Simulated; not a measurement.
# SnTe: structures and pressure

Computed with DFT PBE, scalar-relativistic, plane waves, PAW. All cells share a 420 eV cutoff and Γ-centred k meshes spaced at most 0.3 Å⁻¹ (0.19 for metals, 2π included).

These are static lattice energies at zero pressure. The comparison covers the computed candidates alone. The k mesh leaves about 4 meV/atom of noise in metals. Spin–orbit coupling is left out.  Against the elements the lowest lies at -0.29 eV/atom.

4 of the 6 relaxed structures, chosen for unlike contacts. Contacts of a pair count up to 1.25 times its shortest distance.

```
cell     type or group                            contacts  shortest Sn–Te (Å)  V (Å³/atom)  gap on mesh (eV)  ΔE (meV/atom)
   A         rock salt                  Sn: 6 Te; Te: 6 Sn                3.20        32.92              0.05              0
   B       zinc blende                  Sn: 4 Te; Te: 4 Sn                3.13        47.09              0.09            250
   C  caesium chloride                  Sn: 8 Te; Te: 8 Sn                3.37        29.37              0.00            241
   D        NaTl (B32)  Sn: 4 Sn + 10 Te; Te: 10 Sn + 4 Te                3.34        28.68              0.00            429
```

With H = E + PV at fixed volumes, which structure takes over first under pressure?

Enthalpies over A in meV/atom, with 1 GPa Å³ = 6.24 meV:

```csv
P (GPa),C,B,D
0,241,250,429
5,130,692,296
17,-136,1754,-21
```

C (caesium chloride) crosses zero first, at 241 / (6.24 × 3.55) = 11 GPa. This holds only while the pressure stays small beside the bulk moduli; compression, and phases that weren't computed, would shift it.

Time and hardware: 14 of the runs behind this (inputs of 2 to 8 atoms) needed 6.6 s to 9.7 min of wall time each (median 34 s), on 1 to 4 threads of Arm Neoverse V1 or Arm Neoverse V2 (where recorded). Launch command of the longest: `dft run input.yaml --threads 1 --pin off --max-ram 2560MiB --backend cpu --events-out ev --progress --plain --runs-dir out`. Some hosts were shared with other jobs. The program was a development build.
